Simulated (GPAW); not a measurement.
## MgO in GPAW: the effect of dispersion

Crystal: MgO.

```
Mg O
1.0
     0.00000    2.09700    2.09700
     2.09700    0.00000    2.09700
     2.09700    2.09700    0.00000
Mg O
1 1
Direct
  0.00000 0.00000 0.00000
  0.50000 0.50000 0.50000
```

The cell is a database's computed one.

Alike in all runs:

| Item | Value |
| --- | --- |
| Program | GPAW 26.7.0 |
| Task | relaxation of cell and atoms |
| Functional | PBEsol |
| Potentials or basis | PAW data sets generated in the run's folder for this functional |
| Cutoff | 800 eV |
| Basis | pw |
| k mesh | 11 × 11 × 11 |
| Occupations | fermi-dirac, width 0.05 eV |
| Spin | no spin polarisation |

Each run relaxes the cell or the atoms first.

```csv
dispersion,relaxed volume (Å³/atom),gap on the mesh (eV)
none,?,?
D3,9.22,4.78
D3(BJ),9.15,4.86
D3(BJ)-ATM,9.20,4.81
D4,9.30,4.70
```

Task: What does the run with dispersion none give?

Result: Relaxed volume 9.40 Å³/atom; gap on the mesh 4.60 eV.

Caveats: the real-space grid changes only in steps as the cell moves; the relaxation stopped at its first step, so nothing moved (some runs).

Runs at the PBE level aren't shown here.

Run times: 5 timed runs behind this (inputs of 2 atoms) needed 18 to 87 s of wall time each (median 40 s), on one thread of Arm Neoverse V1. For example: PBEsol+D3 cell relaxation, 18 s; PBEsol+D4 cell relaxation, 87 s. Each time covers all that its run computed. The hosts were shared with other jobs, which can slow a run.
